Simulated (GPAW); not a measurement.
# As (P-1) in GPAW: settings compared

The runs below take As through relaxation of cell and atoms, with PBEsol+D3(BJ), PBE+D3.

Program: GPAW 26.7.0. These are calculated values, not measurements. Logs are shortened: lines on timing, memory, paths and dates and some standing lists are left out, and cuts for length are marked. The log counts tension as positive stress, the text compression.

**1. The cell of the first run**

The typed cell holds 1 atom: a = 2.999 Å, b = 2.598 Å, c = 2.582 Å, α = 78.73°, β = 76.84°, γ = 93.49°.

**2. Relaxation of cell and atoms, PBEsol+D3(BJ) (cell sheared at random, sigma 0.1, atoms nudged by 0.01 Å)**

run.py

```python
from ase.calculators.mixing import SumCalculator
from ase.filters import FrechetCellFilter
from ase.io import read, write
from ase.optimize import LBFGS
from dftd3.ase import DFTD3
from gpaw import GPAW, PW, setup_paths

setup_paths.insert(0, '.')

atoms = read('As.xyz')

calc = GPAW(mode=PW(600),
            xc='PBEsol',
            kpts={'size': (7, 7, 8), 'gamma': True},
            occupations={'name': 'fermi-dirac', 'width': 0.05},
            nbands=9,
            convergence={'density': 1e-05, 'energy': 1e-05},
            maxiter=150,
            txt='gpaw.txt')
atoms.calc = SumCalculator([calc, DFTD3(method='pbesol', damping='d3bj')])
opt = LBFGS(FrechetCellFilter(atoms), trajectory='relax.traj', logfile='-')
done = opt.run(fmax=0.01, steps=40)
calc.write('gs.gpw')
write('result.traj', atoms)
print('Converged:', done)
print('Cell:', atoms.cell.cellpar().round(4))
print('Volume:', round(atoms.get_volume(), 4))
print(atoms.get_scaled_positions().round(5))
```

As.xyz

```xyz
1
Lattice="2.9794804000 -0.1006165900 0.3237709600 -0.1006165900 2.5830128800 0.2618843200 0.3237709600 0.2618843200 2.5485519600" Properties=species:S:1:pos:R:3 pbc="T T T"
As     1.6013173850      1.3721403050      1.5671036200
```

Potentials or basis: PAW data sets generated in the run's folder for this functional, pw.

The run is started by

```sh
$ gpaw-setup -f PBEsol As
$ OMP_NUM_THREADS=1 python run.py
```

gpaw.txt:

```text
__  _  _
 | _ |_)|_||  |
 |__||  | ||/\| - 26.7.0

Input parameters:
  mode=PW(ecut=600.0),
  convergence={'density': 1e-05, 'energy': 1e-05},
  kpts=MonkhorstPack(size=(7, 7, 8), gamma=True),
  maxiter=150,
  nbands=9,
  occupations=Occupations(name='fermi-dirac', width=0.05),
  xc=XC(name='PBEsol')

Diagonalizing LCAO Hamiltonian
Converting LCAO to pw mode

       As

Atoms  # Å, Bohr magnetons
|   | symbol |        x |        y |        z |    initial magnetic moments |
|---|--------|----------|----------|----------|-----------------------------|
| 0 |     As | 1.601317 | 1.372140 | 1.567104 | ( 0.0000,  0.0000,  0.0000) |

Unit cell  # Å
| periodic |         x |         y |        z |  lengths |    angles |
|----------|-----------|-----------|----------|----------|-----------|
|      yes |  2.979480 | -0.100617 | 0.323771 | 2.998709 | 78.729564 |
|      yes | -0.100617 |  2.583013 | 0.261884 | 2.598204 | 76.836608 |
|      yes |  0.323771 |  0.261884 | 2.548552 | 2.582349 | 93.494428 |

Number of symmetries: 2
Symmetry operations  # r_c * U_cc + t_c -> r_c
|   | kind |            matrix            |
|---|------|------------------------------|
| 0 |  E   |  1, 0, 0,  0, 1, 0,  0, 0, 1 |
| 1 |  i   | -1, 0, 0,  0,-1, 0,  0, 0,-1 |

BZ-sampling:
  Number of BZ points: 392
  Number of IBZ points: 197

  Monkhorst-Pack size: [7, 7, 8]
  Monkhorst-Pack shift: [0.0, 0.0, 0.0625]

K-points  # in reciprocal-cell coordinates
|     |                                coordinates |     weight |
|-----|--------------------------------------------|------------|
|   0 | (  0.00000000,   0.00000000,   0.00000000) | 0.00255102 |
|   1 | (  0.00000000,   0.00000000,   0.12500000) | 0.00510204 |
|   2 | (  0.00000000,   0.00000000,   0.25000000) | 0.00510204 |
|   3 | (  0.00000000,   0.00000000,   0.37500000) | 0.00510204 |
|   4 | (  0.00000000,   0.00000000,   0.50000000) | 0.00255102 |
|   5 | (  0.00000000,   0.14285714,  -0.37500000) | 0.00510204 |
|   6 | (  0.00000000,   0.14285714,  -0.25000000) | 0.00510204 |
|   7 | (  0.00000000,   0.14285714,  -0.12500000) | 0.00510204 |
|   8 | (  0.00000000,   0.14285714,   0.00000000) | 0.00510204 |
|   9 | (  0.00000000,   0.14285714,   0.12500000) | 0.00510204 |
[... 113 lines left out ...]
dipole moment: (-0.000004, -0.000003, -0.000004)  # |e|*Ang

Fermi level: 7.761
Eigenvalues  # (at kpt = [0.000, 0.000, 0.000])
| band index |      eig [eV] | occ [0-2] |
|------------|---------------|-----------|
|          0 |        -7.450 |     2.000 |
|          1 |         9.386 |     0.000 |
|          2 |        13.762 |     0.000 |
|          3 |        14.597 |     0.000 |
|          4 |        15.240 |     0.000 |
|          5 |        18.551 |     0.000 |
|          6 |        21.129 |     0.000 |
|          7 |        27.940 |     0.000 |
|          8 |        28.052 |     0.000 |

No gap
No difference between direct/indirect transitions

Stress tensor  # eV/Ang^3
|        x |         y |         z |
|----------|-----------|-----------|
| 0.053690 |  0.001562 |  0.010583 |
| 0.001562 | -0.049247 |  0.035301 |
| 0.010583 |  0.035301 | -0.070443 |

Forces  # eV/Ang
|       x |       y |       z |
|---------|---------|---------|
| 0.00000 | 0.00000 | 0.00000 |  # As   0

Interpolating wave functions to new cell

       As

Atoms  # Å, Bohr magnetons
|   | symbol |        x |        y |        z |    initial magnetic moments |
|---|--------|----------|----------|----------|-----------------------------|
| 0 |     As | 1.563637 | 1.366422 | 1.569893 | ( 0.0000,  0.0000,  0.0000) |

Unit cell  # Å
| periodic |         x |         y |        z |  lengths |    angles |
|----------|-----------|-----------|----------|----------|-----------|
|      yes |  2.917941 | -0.105736 | 0.320439 | 2.937387 | 79.767581 |
|      yes | -0.100394 |  2.599612 | 0.240583 | 2.612650 | 77.142926 |
|      yes |  0.309727 |  0.238968 | 2.578764 | 2.608268 | 93.666180 |

Number of symmetries: 2
Symmetry operations  # r_c * U_cc + t_c -> r_c
|   | kind |            matrix            |
|---|------|------------------------------|
| 0 |  E   |  1, 0, 0,  0, 1, 0,  0, 0, 1 |
| 1 |  i   | -1, 0, 0,  0,-1, 0,  0, 0,-1 |
[... 1277 lines left out ...]
Stress tensor  # eV/Ang^3
|         x |         y |         z |
|-----------|-----------|-----------|
| -0.036774 | -0.009727 |  0.010440 |
| -0.009727 | -0.015911 |  0.001622 |
|  0.010440 |  0.001622 | -0.030235 |

Forces  # eV/Ang
|       x |       y |       z |
|---------|---------|---------|
| 0.00000 | 0.00000 | 0.00000 |  # As   0

Interpolating wave functions to new cell

       As

Atoms  # Å, Bohr magnetons
|   | symbol |        x |        y |        z |    initial magnetic moments |
|---|--------|----------|----------|----------|-----------------------------|
| 0 |     As | 1.319342 | 1.377280 | 1.022496 | ( 0.0000,  0.0000,  0.0000) |

Unit cell  # Å
| periodic |         x |         y |         z |  lengths |     angles |
|----------|-----------|-----------|-----------|----------|------------|
|      yes |  2.816504 |  0.166909 | -0.462625 | 2.859121 |  92.709142 |
|      yes |  0.045337 |  2.638232 | -0.069545 | 2.639538 | 104.316572 |
|      yes | -0.223157 | -0.050582 |  2.577162 | 2.587300 |  85.438325 |

Number of symmetries: 2
Symmetry operations  # r_c * U_cc + t_c -> r_c
|   | kind |            matrix            |
|---|------|------------------------------|
| 0 |  E   |  1, 0, 0,  0, 1, 0,  0, 0, 1 |
| 1 |  i   | -1, 0, 0,  0,-1, 0,  0, 0,-1 |

BZ-sampling:
  Number of BZ points: 392
  Number of IBZ points: 197

  Monkhorst-Pack size: [7, 7, 8]
  Monkhorst-Pack shift: [0.0, 0.0, 0.0625]

K-points  # in reciprocal-cell coordinates
|     |                                coordinates |     weight |
|-----|--------------------------------------------|------------|
|   0 | (  0.00000000,   0.00000000,   0.00000000) | 0.00255102 |
|   1 | (  0.00000000,   0.00000000,   0.12500000) | 0.00510204 |
|   2 | (  0.00000000,   0.00000000,   0.25000000) | 0.00510204 |
|   3 | (  0.00000000,   0.00000000,   0.37500000) | 0.00510204 |
|   4 | (  0.00000000,   0.00000000,   0.50000000) | 0.00255102 |
|   5 | (  0.00000000,   0.14285714,  -0.37500000) | 0.00510204 |
|   6 | (  0.00000000,   0.14285714,  -0.25000000) | 0.00510204 |
|   7 | (  0.00000000,   0.14285714,  -0.12500000) | 0.00510204 |
|   8 | (  0.00000000,   0.14285714,   0.00000000) | 0.00510204 |
|   9 | (  0.00000000,   0.14285714,   0.12500000) | 0.00510204 |
| ... |                                            |            |
| 196 | (  0.42857143,   0.42857143,   0.50000000) | 0.00510204 |
[... 1601 lines left out ...]
Fermi level: 8.074
Eigenvalues  # (at kpt = [0.000, 0.000, 0.000])
| band index |      eig [eV] | occ [0-2] |
|------------|---------------|-----------|
|          0 |        -7.310 |     2.000 |
|          1 |        12.453 |     0.000 |
|          2 |        12.461 |     0.000 |
|          3 |        12.501 |     0.000 |
|          4 |        16.749 |     0.000 |
|          5 |        16.757 |     0.000 |
|          6 |        18.952 |     0.000 |
|          7 |        34.335 |     0.000 |
|          8 |        34.371 |     0.000 |

No gap
No difference between direct/indirect transitions

Stress tensor  # eV/Ang^3
|         x |         y |         z |
|-----------|-----------|-----------|
| -0.022410 | -0.000087 |  0.000062 |
| -0.000087 | -0.022509 |  0.000052 |
|  0.000062 |  0.000052 | -0.022596 |

Forces  # eV/Ang
|       x |       y |       z |
|---------|---------|---------|
| 0.00000 | 0.00000 | 0.00000 |  # As   0

# Writing to gs.gpw (mode='')
```

stdout:

```text
Step          Energy          fmax
LBFGS:    0       -5.176949        1.454362
LBFGS:    1       -5.234432        1.424154
LBFGS:    2       -5.145131        4.415278
LBFGS:    3       -5.363116        1.309880
LBFGS:    4       -5.405856        0.750090
LBFGS:    5       -5.420105        0.549037
[... 9 lines left out ...]
LBFGS:   15       -5.466382        0.019775
LBFGS:   16       -5.466368        0.006909
Converged: True
Cell: [ 2.6626  2.6625  2.6585 89.958  89.9434 90.0618]
Volume: 18.8459
[[0.5 0.5 0.5]]
```

It took 2.1 min on 1 thread of Intel Xeon 6975P-C (Granite Rapids), shared host; peak memory 0.22 GiB.

What came out:

```yaml
Free_energy: -5.4681 eV
Relaxed_volume: 18.85 Å³/atom
Relaxed_cell: a = 2.663 Å, b = 2.662 Å, c = 2.658 Å, α = 89.96°, β = 89.94°, γ = 90.06°
Space_group_after_relaxing_to_0.05_Å: Pm-3m (No. 221)
Energy_gained_by_relaxing: 289.4 meV/atom
Ionic_steps: 17
Pressure_after_relaxing: 0.0 GPa
Band_gap_on_the_k_mesh: none (metal or under the smearing width)
Dispersion_energy_per_atom: -0.419 eV
```

The path:
```csv
step,energy change (eV),largest force (eV/Å),pressure (GPa),volume (Å³)
1,0.0000,0.0000,-0.03,19.10
2,-0.0575,0.0000,-1.16,19.09
3,0.0318,0.0000,7.04,18.18
4,-0.1862,0.0000,-1.62,18.90
5,-0.2289,0.0000,-0.98,18.78
6,-0.2432,0.0000,-0.15,18.67
7,-0.2537,0.0000,0.38,18.61
8,-0.2642,0.0000,0.68,18.62
9,-0.1213,0.0000,-0.09,18.85
10,-0.2860,0.0000,0.67,18.71
11,-0.2882,0.0000,0.52,18.74
12,-0.2892,0.0000,0.20,18.80
13,-0.2893,0.0000,0.10,18.82
14,-0.2894,0.0000,-0.16,18.87
15,-0.2894,0.0000,-0.20,18.87
16,-0.2894,0.0000,-0.13,18.86
17,-0.2894,0.0000,-0.04,18.85
```

Final structure:
```xyz
1
Lattice="2.6624 0.0120 -0.0284 -0.0149 2.6624 -0.0042 0.0310 0.0063 2.6583" Properties=species:S:1:pos:R:3 pbc="T T T"
As    1.3393    1.3404    1.3128
```

Caveat: the real-space grid changes only in steps as the cell moves; pairwise dispersion overbinds metals, which lowers pressure and volume.

**3. Relaxation of cell and atoms, PBE+D3 (cell sheared at random, sigma 0.1, atoms nudged by 0.01 Å)**

run.py

```python
from ase.calculators.mixing import SumCalculator
from ase.filters import FrechetCellFilter
from ase.io import read, write
from ase.optimize import FIRE
from dftd3.ase import DFTD3
from gpaw import GPAW, PW

atoms = read('As.cif')

calc = GPAW(mode=PW(600),
            xc='PBE',
            kpts={'size': (7, 7, 8), 'gamma': True},
            occupations={'name': 'fermi-dirac', 'width': 0.05},
            nbands=9,
            convergence={'density': 1e-05, 'energy': 1e-05},
            maxiter=150,
            txt='gpaw.txt')
atoms.calc = SumCalculator([calc, DFTD3(method='pbe', damping='d3zero')])
opt = FIRE(FrechetCellFilter(atoms), trajectory='relax.traj', logfile='-')
done = opt.run(fmax=0.01, steps=100)
calc.write('gs.gpw')
write('result.traj', atoms)
print('Converged:', done)
print('Cell:', atoms.cell.cellpar().round(4))
print('Volume:', round(atoms.get_volume(), 4))
print(atoms.get_scaled_positions().round(5))
```

As.cif

```cif
data_As
_cell_length_a 2.99870885
_cell_length_b 2.59820373
_cell_length_c 2.58234934
_cell_angle_alpha 78.72956402
_cell_angle_beta 76.83660820
_cell_angle_gamma 93.49442816
_space_group_name_H-M_alt 'P1'
_space_group_name_Hall 'P 1'
_space_group_IT_number 1
loop_
_space_group_symop_operation_xyz
'x,y,z'
loop_
_atom_site_label
_atom_site_type_symbol
_atom_site_symmetry_multiplicity
_atom_site_Wyckoff_symbol
_atom_site_fract_x
_atom_site_fract_y
_atom_site_fract_z
_atom_site_occupancy
As1 As 1 a 0.5000000000 0.5000000000 0.5000000000 1
```

Potentials or basis: GPAW PAW data sets (gpaw-data 1.2.1), pw.

The run is started by

```sh
$ OMP_NUM_THREADS=1 python run.py
```

It took 4.4 min on 1 thread of Intel Xeon 6975P-C (Granite Rapids), shared host; peak memory 0.39 GiB.

Results (log left out):

```
Free energy                            : -4.8303 eV
Relaxed volume                         : 20.01 Å³/atom
Relaxed cell                           : a = 2.716 Å, b = 2.716 Å, c = 2.713 Å, α = 89.91°, β = 90.19°, γ = 89.96°
Space group after relaxing (to 0.05 Å) : Pm-3m (No. 221)
Energy gained by relaxing              : 309.2 meV/atom
Ionic steps                            : 42
Pressure after relaxing                : 0.0 GPa
Band gap on the k mesh                 : none (metal or under the smearing width)
Dispersion energy per atom             : -0.250 eV
```

Stress tensor (GPa, compression positive):
```
-0.01 -0.01  0.06
-0.01 -0.07 -0.01
 0.06 -0.01  0.00
```

The path:
| step | energy change (eV) | largest force (eV/Å) | pressure (GPa) | volume (Å³) |
| --- | --- | --- | --- | --- |
| 1 | 0.0000 | 0.0000 | 5.57 | 19.10 |
| 3 | -0.1212 | 0.0000 | -0.83 | 20.06 |
| 5 | -0.2331 | 0.0000 | -3.15 | 20.62 |
| 7 | -0.2443 | 0.0000 | -2.52 | 20.43 |
| 9 | -0.2612 | 0.0000 | -1.08 | 20.06 |
| 11 | -0.2720 | 0.0000 | 0.90 | 19.66 |
| 13 | -0.2818 | 0.0000 | 2.28 | 19.45 |
| 15 | -0.3001 | 0.0000 | 1.71 | 19.61 |
| 17 | -0.3082 | 0.0000 | -0.79 | 20.18 |
| 19 | -0.3085 | 0.0000 | -0.67 | 20.16 |
| 21 | -0.3089 | 0.0000 | -0.41 | 20.10 |
| 23 | -0.3091 | 0.0000 | -0.07 | 20.01 |
| 25 | -0.3091 | 0.0000 | 0.10 | 19.98 |
| 27 | -0.3091 | 0.0000 | 0.10 | 19.98 |
| 29 | -0.3091 | 0.0000 | 0.09 | 19.98 |
| 31 | -0.3091 | 0.0000 | 0.07 | 19.98 |
| 33 | -0.3091 | 0.0000 | 0.05 | 19.99 |
| 35 | -0.3091 | 0.0000 | 0.02 | 20.00 |
| 37 | -0.3092 | 0.0000 | -0.02 | 20.00 |
| 39 | -0.3092 | 0.0000 | -0.04 | 20.01 |
| 41 | -0.3092 | 0.0000 | -0.04 | 20.01 |
| 42 | -0.3092 | 0.0000 | -0.03 | 20.01 |

Final structure:
```
As
1.0
     2.69452    0.06835   -0.33152
    -0.10154    2.69908   -0.28491
     0.31305    0.29870    2.67779
As
1
Cartesian
  1.4530 1.5331 1.0307
```

Levels at points of the mesh, in eV from the Fermi level:
```csv
k point,band 1,band 2,band 3,band 4,band 5
"(0.00, 0.00, 0.00)",-14.82,4.16,4.17,4.20,8.62
"(0.00, 0.00, 0.50)",-11.71,-6.81,6.42,6.43,11.35
```

Caveat: the real-space grid changes only in steps as the cell moves; pairwise dispersion overbinds metals, which lowers pressure and volume.
